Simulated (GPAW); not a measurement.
The system is SiC (Moissanite 3C).

```xyz
2
Lattice="0.0000 2.1790 2.1790 2.1790 0.0000 2.1790 2.1790 2.1790 0.0000" Properties=species:S:1:pos:R:3 pbc="T T T"
Si    0.0000    0.0000    0.0000
C     1.0895    1.0895    1.0895
```

| Item | Value |
| --- | --- |
| Program | GPAW 26.7.0 |
| Task | single point |
| Functional | r2SCAN |
| Potentials or basis | GPAW PAW data sets (gpaw-data 1.2.1) |
| Cutoff | 600 eV |
| Basis | pw |
| k mesh | 8 × 8 × 8 |
| Occupations | fermi-dirac, width 0.05 eV |
| Spin | no spin polarisation |

On this cell: pressure 1.2 GPa; largest force zero by symmetry; band gap on the k mesh 1.74 eV, indirect (least direct gap 5.08 eV).

The same run follows on a disturbed copy (atoms moved at random, drawn with an rms of 0.05 Å):

```
CELL_PARAMETERS angstrom
3.08157 0.00000 0.00000
1.54079 2.66872 0.00000
1.54079 0.88957 2.51609
ATOMIC_POSITIONS crystal
Si 0.00428 0.02300 0.99720
C 0.73004 0.78305 0.74190
```

Question: What changes?

Answer: The energy moves by +25.4 meV/atom; pressure 1.8 GPa; largest force 1.492 eV/Å; band gap on the k mesh 1.40 eV, indirect (least direct gap 4.91 eV).

Forces in eV/Å, atoms in the order of the input:
```
Si  -1.382  0.541 -0.161
C    1.380 -0.541  0.162
```

Stress tensor (GPa, compression positive):
```
 2.87 -3.34 -2.73
-3.34  0.25  1.25
-2.73  1.25  2.21
```

Caveats: the cutoff is short for stress and forces, so pressures can be off by a GPa or more; the PAW data sets were made with another functional, which shifts forces and pressure a little.

A k mesh can miss the band edges.

Of two timed runs behind this (r2SCAN single point; inputs of 2 atoms), the shorter took 14 s of wall time and the longer 2.5 min, on one thread of Arm Neoverse V1 or Arm Neoverse V2. The hosts were shared with other jobs, which can slow a run.
